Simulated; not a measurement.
# BH3Au12: reference runs

How does BH3Au12 come out in PBE? The cell is run as given.

Program: an electronic-structure code. These are calculated values, not measurements. Logs are shortened: lines on timing, memory, paths and dates and some standing lists are left out, and cuts for length are marked.

### Step 1. The cell of the first run

The cell holds a slab with vacuum, 16 atoms: a = 5.786 Å, b = 5.786 Å, c = 24.482 Å, α = 90.00°, β = 90.00°, γ = 120.00°.

### Step 2. Single point, PBE

input.yaml

```yaml
crystal:
  lattice:
    - [5.7855476837, 0.0, 0.0]
    - [-2.8927738418, 5.0104312689, 0.0]
    - [0.0, 0.0, 24.4817799025]
  atoms:
    - { symbol: Au, position: [0.3333333333, 0.1666666667, 0.3267736264] }
    - { symbol: Au, position: [0.3333333333, 0.6666666667, 0.3267736264] }
    - { symbol: Au, position: [0.8333333333, 0.1666666667, 0.3267736264] }
    - { symbol: Au, position: [0.8333333333, 0.6666666667, 0.3267736264] }
    - { symbol: Au, position: [0.6666666667, 0.3333333333, 0.4232510868] }
    - { symbol: Au, position: [0.6666666667, 0.8333333333, 0.4232510868] }
    - { symbol: Au, position: [0.1666666667, 0.3333333333, 0.4232510868] }
    - { symbol: Au, position: [0.1666666667, 0.8333333333, 0.4232510868] }
    - { symbol: Au, position: [0.0, 0.5, 0.5197285472] }
    - { symbol: Au, position: [0.0, 0.0, 0.5197285472] }
    - { symbol: Au, position: [0.5, 0.5, 0.5197285472] }
    - { symbol: Au, position: [0.5, 0.0, 0.5197285472] }
    - { symbol: B, position: [0.5225317449, 0.0411699108, 0.656642612] }
    - { symbol: H, position: [0.5, 0.0, 0.6087743604] }
    - { symbol: H, position: [0.6696256898, -0.0110612023, 0.6805787802] }
    - { symbol: H, position: [0.3303743102, 0.0110612023, 0.6805787802] }
hamiltonian:
  xc: pbe
  pseudopotentials: { kind: paw }
kpoints:
  mp_grid: { grid: [6, 6, 1] }
scf:
  occupations: { method: fermi_dirac, width: 0.05 }
output:
  forces: true
  eigenvalues: true
efield:
  axis: 3
  dipole_correction: true
  ramp_width: 0.04
```

Potentials or basis: built-in PAW.

On the command line:

```console
> dft run input.yaml --threads 4 --pin off --max-ram 11264MiB --backend cpu --events-out ev --progress --plain --runs-dir out
```

The log of the run:

```text
Warning: RAYON_NUM_THREADS=4 ignored (pool sized by the plan → 4); use --threads N
Engine: dft, x86_64-unknown-linux-gnu
Pseudopotentials: kind: paw
Pseudopotential: Au, paw, valence charge 19, recommended cutoff 420 eV (normal), Au.paw
Pseudopotential: B, paw, valence charge 3, recommended cutoff 420 eV (normal), B.paw
Pseudopotential: H, paw, valence charge 1, recommended cutoff 420 eV (normal), H.paw
Functional definition: PBE
  parameter kappa = 0.804
  parameter beta = 0.06672455060314922
  exchange = pbe_x(kappa = kappa, mu = beta*pi^2/3)
  correlation = pbe_c(beta = beta)
Crystal: 16 atoms, lattice volume = 709.680 Å³
Basis set: ecut = 420 eV, 13905 PW (Γ), exchange–correlation on 80×80×360 points (8 copies of the dense FFT grid, shifted against one another)
Bands: 141, of which v1, the nominal top of the filled ones, is band 117 counted from 1 (116 counted from 0)
Symmetry: 1 space group operations
Space group: P1 (ITA 1), of the structure as read, at distance tolerance 8.9e-5 Å
k-points: 20 of 36 (time reversal used)
Non-local potential: Au, projectors of the file, l = 0: 3, l = 1: 2, l = 2: 2, l = 3: 1
Non-local potential: B, projectors of the file, l = 0: 2, l = 1: 2, l = 2: 1
Non-local potential: H, projectors of the file, l = 0: 2, l = 1: 1
PAW form: soft (Blöchl's): semilocal exchange-correlation on the pseudo side does not see the compensation charge
PAW one-centre angular grid: Au, 590 points (default); XC on 64 Gauss nodes
PAW one-centre angular grid: B, 110 points (default); XC on 64 Gauss nodes
PAW one-centre angular grid: H, 110 points (default); XC on 64 Gauss nodes
Initial density: superposition of atomic densities (neutral atoms: chi_scale 0, normalization atom), corrected by the library's trained network
Initial wavefunctions: pseudopotential atomic-orbital guess
Functional: x = pbe(κ = 0.804, μ = 0.2195149727645171), c = pbe(β = 0.06672455060314922)
SCF iter   1: F=—  HF=-157991.555815 eV  |F-HF|=—  |Δ(HF+E_count)|=         —  Δρ=2.99e-3  dr2=4.60e-1  ethr=1.77e-3  p=0.000 e·Å  D=1.06e-4 V/Å  ΔV_dip=-0.00 eV  dr2_dipole=5.98e-2  V_vac-E_F(+/−)=4.78/4.79 eV  ⟨swp⟩=6.8  Hψ=11304  notcnv=0  defer=172
efield: sawtooth ramp at fractional position 0.9837 (placed from the atoms, in the widest stretch of the axis that holds none; the zero of the levels goes with the place), width 0.0400; the density the first Hamiltonian is built on has a dipole p = 0.000 e·Å; the dipole correction subtracts the counter field D = 1.06e-4 V/Å, which shifts the + side's vacuum level by -0.00 eV against the − side's; the planar-averaged density in the ramp window peaks in size at 1.5e-5 e/Å³
preconditioner: auto → LDOS  [metal: Δε(μ)=0.047 eV  Ē_g=8.417 eV  σ=0.050 eV  W_gap=0.22  n_scr=136 (ndim 8)  ℏωp=16.4 eV  f_vac=0.615  D(μ)=5.50/eV (n_scr^D=8)  β→1.0]
[... 11 lines left out ...]
Free energy (F): -157991.544950 eV
Harris-Foulkes:  -157991.544950 eV  (|F-HF|=5.62e-8)
Internal energy: -157991.483826 eV  (E = F + TS)
E sigma→0 (E₀):  -157991.514388 eV
Entropy (-TS):   -0.061124 eV (-3.820 meV/atom)
Fermi energy:    2.621297 eV
Dipole field:    D = 0.019638 V/Å  (p = 0.077018 e·Å, saw-weighted, corrected)
Work function:   Φ+ = 4.7719 eV   Φ− = 5.2527 eV
Levels:          The Fermi level and band energies are counted from a zero that moves with the ramp; work functions are not
--- Per-component energies (eV) ---
  E_band       = -6533.375309
  E_kinetic    = 7339.944143
  E_local      = -365496.138441  (includes V_loc(G=0)·N_el)
  E_nonlocal   = 910.341408
  E_hartree    = 179207.986759
  E_xc         = -2787.564871
  E_vxc        = -3364.576514  (∫ρ·V_xc dr)
  E_paw        = -116562.724793  (= ΣΔE_a)
  E_vpaw       = -4347.295132  (= ΣTr[D̂ρ^β])
  E_aug_tail   = 0.013519  (compensation charges beyond the density's cutoff)
  E_efield     = 0.000756  (sawtooth field / dipole correction)
  E_vefield    = 8.376087  (∫n·V_field dr)
  E_ewald      = 139396.657693
  E_smearing   = -0.061124  (= −TS)
  E_closure    = -0.000000  (closes the sum)
  Σ components = -157991.544950   (vs F -157991.544950, Δ=0.00e0)
--- Forces (eV/Å), atoms counted from 1 ---
  atom   1  Au    -0.01437735     0.01289516    -0.46931466
  atom   2  Au    -0.00073041    -0.01958001    -0.46619122
  atom   3  Au     0.01417921     0.01359112    -0.46929421
  atom   4  Au     0.00057673    -0.00276229    -0.41665800
  atom   5  Au    -0.00009455    -0.02044455    -0.00198865
  atom   6  Au    -0.01642447     0.01120229    -0.00672624
[... 8 lines left out ...]
  atom  15  H      0.39000628     0.67557939     0.10167411
  atom  16  H     -0.31476109     0.71348355     0.10193220
  max |Σ_I F_I| component: 4.22e-5 eV/Å
--- Band table (eV; the first three rows and the last of 20) ---
  k-point 0: bands = ["-102.8036", "-102.7969", "-102.7947", "-102.7942", "-102.5444", "-102.4405", "-102.4358", "-102.4214", "-102.3949", "-102.3881", "-102.3871", "-102.3858", "-54.3671", "-54.3662", "-54.3653", "-54.2607", "-54.2431", "-54.2417", "-54.2408", "-54.2382", "-54.2356", "-54.2338", "-54.1994", "-54.1994", "-54.0564", "-54.0526", "-54.0006", "-53.9575", "-53.9555", "-53.9546", "-53.9483", "-53.9161", "-53.9151", "-53.8809", "-53.8519", "-53.8480", "-53.8383", "-53.8378", "-53.8364", "-53.8218", "-53.8129", "-53.7986", "-53.7964", "-53.7959", "-53.7768", "-53.7643", "-53.7622", "-53.7606", "-6.4442", "-5.6304", "-4.7654", "-4.4185", "-4.1579", "-4.1561", "-4.1555", "-3.8747", "-3.8744", "-3.8735", "-3.5396", "-3.5385", "-3.5337", "-3.3410", "-3.3395", "-3.3344", "-2.2595", "-2.2548", "-2.2408", "-2.1930", "-2.0453", "-2.0452", "-2.0054", "-1.9398", "-1.9397", "-1.8739", "-1.5890", "-1.5888", "-1.5429", "-1.5424", "-1.5353", "-1.3814", "-1.3814", "-1.3404", "-1.1101", "-0.9160", "-0.9100", "-0.7108", "-0.4046", "-0.4039", "-0.3479", "-0.3466", "-0.3235", "-0.1123", "-0.1016", "-0.0871", "0.1223", "0.1224", "0.4923", "0.4925", "0.5036", "0.6146", "0.6180", "0.6193", "0.6215", "0.6517", "0.7249", "0.7252", "0.7280", "1.0677", "1.0714", "1.0996", "1.1528", "1.1538", "1.1547", "1.2664", "2.8093", "2.8387", "2.8493", "3.1482", "3.7402", "3.8383", "3.8532", "4.0269", "4.0702", "4.0736", "4.3020", "6.2147", "6.2182", "6.2265", "6.7865", "6.8361", "6.8453", "6.8526", "7.5220", "7.6036", "7.6558", "7.6720", "7.8670", "8.6904", "9.1252", "10.0329", "10.3634"]
  k-point 1: bands = ["-102.8031", "-102.7971", "-102.7948", "-102.7945", "-102.5444", "-102.4404", "-102.4358", "-102.4215", "-102.3944", "-102.3881", "-102.3876", "-102.3859", "-54.3611", "-54.3592", "-54.3552", "-54.2589", "-54.2483", "-54.2479", "-54.2389", "-54.2389", "-54.2353", "-54.2343", "-54.2108", "-54.2022", "-54.0491", "-54.0486", "-53.9938", "-53.9519", "-53.9488", "-53.9483", "-53.9448", "-53.9215", "-53.9144", "-53.8827", "-53.8577", "-53.8548", "-53.8436", "-53.8429", "-53.8350", "-53.8215", "-53.8128", "-53.8067", "-53.7991", "-53.7988", "-53.7759", "-53.7643", "-53.7632", "-53.7606", "-6.2369", "-5.6167", "-4.5614", "-4.2312", "-4.1485", "-4.0052", "-4.0038", "-3.8071", "-3.7488", "-3.7482", "-3.4984", "-3.4607", "-3.4582", "-3.2506", "-3.1604", "-3.1575", "-2.2593", "-2.2514", "-2.2298", "-2.2025", "-2.0487", "-1.9666", "-1.9649", "-1.9486", "-1.8928", "-1.8091", "-1.7534", "-1.6515", "-1.6098", "-1.5006", "-1.4903", "-1.4396", "-1.3331", "-1.2468", "-1.1195", "-1.0487", "-1.0088", "-0.8792", "-0.4860", "-0.4687", "-0.4465", "-0.4454", "-0.3364", "-0.2626", "-0.2008", "-0.1968", "-0.0858", "0.1178", "0.3237", "0.3267", "0.3767", "0.4143", "0.4310", "0.4369", "0.4705", "0.5526", "0.5868", "0.6042", "0.6242", "0.7349", "0.7500", "0.8881", "0.9189", "0.9233", "0.9650", "1.3253", "1.5611", "2.3187", "2.7226", "2.7247", "3.5487", "3.6805", "3.7289", "4.0906", "4.8731", "5.0710", "5.0916", "6.3238", "6.3380", "6.6155", "6.8771", "6.8958", "7.0428", "7.6604", "7.7822", "7.9440", "8.4100", "8.4746", "8.8778", "9.0056", "9.2812", "9.7811", "10.3642"]
  k-point 2: bands = ["-102.8019", "-102.7978", "-102.7951", "-102.7947", "-102.5443", "-102.4403", "-102.4358", "-102.4217", "-102.3931", "-102.3888", "-102.3881", "-102.3859", "-54.3465", "-54.3443", "-54.3251", "-54.2632", "-54.2631", "-54.2541", "-54.2425", "-54.2412", "-54.2350", "-54.2346", "-54.2311", "-54.2099", "-54.0408", "-54.0301", "-53.9791", "-53.9482", "-53.9380", "-53.9347", "-53.9310", "-53.9161", "-53.9145", "-53.8844", "-53.8830", "-53.8616", "-53.8578", "-53.8574", "-53.8365", "-53.8276", "-53.8205", "-53.8126", "-53.8066", "-53.7992", "-53.7736", "-53.7656", "-53.7643", "-53.7605", "-5.7200", "-5.5289", "-4.2771", "-4.0278", "-3.7513", "-3.6498", "-3.6045", "-3.6012", "-3.4651", "-3.4625", "-3.3867", "-3.2178", "-3.2159", "-3.0105", "-2.6868", "-2.6828", "-2.4363", "-2.3183", "-2.3120", "-2.1824", "-2.1617", "-2.1076", "-1.9708", "-1.9144", "-1.8865", "-1.7595", "-1.7258", "-1.6913", "-1.5334", "-1.4570", "-1.3975", "-1.3956", "-1.3444", "-1.3223", "-1.2859", "-1.2699", "-1.1241", "-0.8636", "-0.7860", "-0.7415", "-0.7269", "-0.6762", "-0.5500", "-0.5484", "-0.4997", "-0.4975", "-0.4633", "-0.4217", "-0.4120", "-0.3676", "-0.0913", "-0.0781", "0.0127", "0.0790", "0.0955", "0.2083", "0.2146", "0.3181", "0.3274", "0.4046", "0.5996", "0.6351", "0.6460", "0.6974", "0.8510", "0.8544", "1.0369", "2.1298", "2.6857", "2.6892", "3.5091", "3.7417", "3.7505", "3.9721", "4.8601", "5.8051", "5.8478", "6.8105", "6.8122", "7.3613", "7.5990", "8.0218", "8.1728", "8.1872", "8.4093", "8.9430", "9.1856", "9.3931", "9.4999", "9.5870", "9.7536", "9.9764", "10.0269"]
  k-point 19: bands = ["-102.8009", "-102.7985", "-102.7956", "-102.7945", "-102.5443", "-102.4390", "-102.4371", "-102.4216", "-102.3914", "-102.3909", "-102.3873", "-102.3863", "-54.3357", "-54.3350", "-54.2850", "-54.2825", "-54.2741", "-54.2722", "-54.2492", "-54.2459", "-54.2361", "-54.2333", "-54.2208", "-54.2204", "-54.0404", "-54.0150", "-53.9683", "-53.9480", "-53.9267", "-53.9264", "-53.9222", "-53.9210", "-53.9051", "-53.8957", "-53.8779", "-53.8765", "-53.8681", "-53.8667", "-53.8578", "-53.8174", "-53.8168", "-53.8165", "-53.8160", "-53.7987", "-53.7702", "-53.7700", "-53.7622", "-53.7618", "-5.6163", "-4.8386", "-4.8354", "-3.6125", "-3.5923", "-3.3437", "-3.3376", "-3.3117", "-3.3114", "-3.2915", "-3.2908", "-2.9287", "-2.9210", "-2.6995", "-2.6824", "-2.5247", "-2.5180", "-2.4321", "-2.3624", "-2.3366", "-2.3288", "-2.0811", "-2.0608", "-1.9294", "-1.8404", "-1.7704", "-1.5168", "-1.5060", "-1.4870", "-1.4685", "-1.4420", "-1.4021", "-1.3045", "-1.2972", "-1.2873", "-1.2212", "-1.2047", "-1.1725", "-1.1684", "-1.1677", "-1.1490", "-1.0683", "-1.0366", "-0.8660", "-0.8598", "-0.5716", "-0.5516", "-0.5451", "-0.4740", "-0.4152", "-0.3573", "-0.3156", "-0.2848", "-0.1948", "-0.1887", "0.0558", "0.0859", "0.1034", "0.1350", "0.4693", "0.5453", "0.6006", "0.6410", "0.6595", "0.7383", "0.8581", "0.8775", "2.6911", "2.6939", "2.7158", "2.8905", "3.6625", "3.7928", "4.0910", "5.7500", "5.7902", "6.0361", "6.2395", "8.0857", "8.0977", "8.1379", "8.2686", "8.6310", "8.6552", "8.7098", "8.8107", "9.0268", "9.2231", "9.3552", "9.4527", "9.9180", "10.0231", "10.1734"]
```

It took 38 s on 4 threads of AMD EPYC 7R43 (Zen 3), shared host; peak memory 2.8 GiB.

What came out:

```yaml
Free_energy: -157991.5450 eV
Largest_force: 2.055 eV/Å
Band_gap_on_the_k_mesh: none (metal or under the smearing width)
Work_function_of_the_upper_face: 4.77 eV
Work_function_of_the_lower_face: 5.25 eV
Dipole_across_the_slab: 0.077 e·Å
```

Forces in eV/Å, atoms in the order of the input:
```
Au  -0.014  0.013 -0.469
Au  -0.001 -0.020 -0.466
Au   0.014  0.014 -0.469
Au   0.001 -0.003 -0.417
Au   0.000 -0.020 -0.002
Au  -0.016  0.011 -0.007
Au   0.000 -0.002 -0.003
Au   0.017  0.011 -0.006
Au   0.010  0.004  0.415
Au   0.001  0.003  0.393
Au  -0.010  0.003  0.412
Au  -0.001 -0.011  0.346
B   -0.107 -1.975  0.558
H    0.032  0.582 -0.489
H    0.390  0.676  0.102
H   -0.315  0.713  0.102
```
